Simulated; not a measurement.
## How much do the gradients of MgH2Se2O6 depend on the method?

Cell: a computed structure from the Materials Project (it need not be an observed phase), atoms as given.

Space group P2_1/c (No. 14); a = 5.6894, b = 5.3266, c = 10.8008 Å, β = 120.94°.

```
site  Wyckoff  site symmetry       x       y       z
  Mg       2a             -1  0.0000  0.5000  0.5000
   H       4e              1  0.2986  0.0454  0.5284
  Se       4e              1  0.6833  0.3198  0.6648
 O11       4e              1  0.8299  0.0825  0.7829
 O15       4e              1  0.7499  0.2468  0.5308
 O19       4e              1  0.3188  0.2211  0.5700
```

One atom of each set is listed.

First run. Computed with an electronic-structure code: DFT, PBE, plane waves and PAW, scalar-relativistic, 420 eV cutoff, Γ-centred 5×4×3 k-points, Fermi–Dirac smearing 0.02 eV.

| site | V_zz (10²¹ V/m²) | η |
| --- | --- | --- |
| Mg | 0.80 | 0.71 |
| H | 2.43 | 0.15 |
| Se | -34.9 | 0.49 |
| O11 | 13.76 | 0.12 |
| O15 | 14.05 | 0.21 |
| O19 | -13.14 | 0.79 |

Second run. The same atoms and settings, except that the functional is r2SCAN and the cutoff is 500 eV.

(1) What does the second run give?

Results:

(1) 

| site | V_zz | η | change of V_zz |
| --- | --- | --- | --- |
| Mg | 0.82 | 0.64 | +0.02 |
| H | 2.34 | 0.16 | -0.09 |
| Se | -37.1 | 0.50 | -2.22 |
| O11 | 14.45 | 0.11 | +0.69 |
| O15 | 14.87 | 0.19 | +0.82 |
| O19 | -13.68 | 0.81 | -0.54 |

The largest change of V_zz is on Se, from -34.9 to -37.1. In per cent, |V_zz| changes by +3 on Mg, -4 on H, +6 on Se, +4 to +6 on O (all sites that start above 0.5).

For the second run: At this cell the r2SCAN pressure is -5 GPa, so with r2SCAN the cell would shrink if it were relaxed. The entry's cell may itself be off. The largest force is 1.0 eV/Å, so the atoms aren't at the calculated equilibrium and relaxing them would move these values.

Cost: of two timed runs behind this (inputs of 22 atoms), the shorter took 62 s of wall time and the longer 2.1 min, on one thread of Arm Neoverse V2. Launch command: `dft run input.yaml --threads 1 --pin off --max-ram 2560MiB --backend cpu --events-out ev --progress --plain --runs-dir out`. The hosts were shared, and the program was a development build.
